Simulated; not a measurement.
Runs of the program on YSi2Ir2. The structure is tetragonal, space group I4/mmm (No. 139). The conventional cell has a = 4.050 Å, b = 4.050 Å, c = 9.905 Å, α = 90.00°, β = 90.00°, γ = 90.00°. Around Ir (site symmetry -4m2) lie 4 Si at 2.37 Å. Around Y (site symmetry 4/mmm) lie 8 Si at 3.12 Å and 8 Ir at 3.20 Å. Si (site symmetry 4mm) is surrounded by 4 Ir at 2.37 Å and 1 Si at 2.48 Å.

| task | level | cell | cutoff (eV) | gap on the mesh (eV) | pressure (GPa) | largest force (eV/Å) |
| --- | --- | --- | --- | --- | --- | --- |
| relaxation of cell and atoms | PBEsol | relaxed | 420 | none | 0.0 | - |
| projected density of states | r2SCAN | as given | 500 | none | (a) | 0.73 |
| projected density of states | PBEsol | as given | 420 | none | 0.3 | 0.83 |
| projected density of states | LDA | as given | 420 | none | -3.5 | (b) |

Alike in all rows: potentials or basis built-in PAW; no spin polarisation; k mesh 9 × 9 × 9; smearing fermi-dirac 0.05 eV.

Question: Fill in the values left out.

Answer: (a) 3.0; (b) 0.65.

Caveats: the PAW data sets come from PBE, with cores solved anew for the run's functional, which leaves a small shift of forces and pressure; the density of states is complete only up to the lowest level of the last band computed (some runs); the plane-wave basis is chosen anew once the cell has moved, so the energies of steps on either side of that aren't comparable (some runs).

A k mesh can miss the band edges, and the runs leave out spin-orbit coupling on Ir, Y.

A gap of «none» marks a metal or a gap under the smearing width.

Not every run made on this cell is shown here.

Timing: 4 timed runs behind this (inputs of 5 atoms) took 39 to 79 s of wall time each, on 1 to 2 threads of Arm Neoverse N1 or Intel Xeon at 2.3 GHz. Of these: PBEsol cell relaxation, 58 s on one thread. Launch command of the longest: `dft run input.yaml --threads 2 --pin off --max-ram 5632MiB --backend cpu --events-out ev --progress --plain --runs-dir out`. The hosts were shared, so the times are rough. The program was a development build.
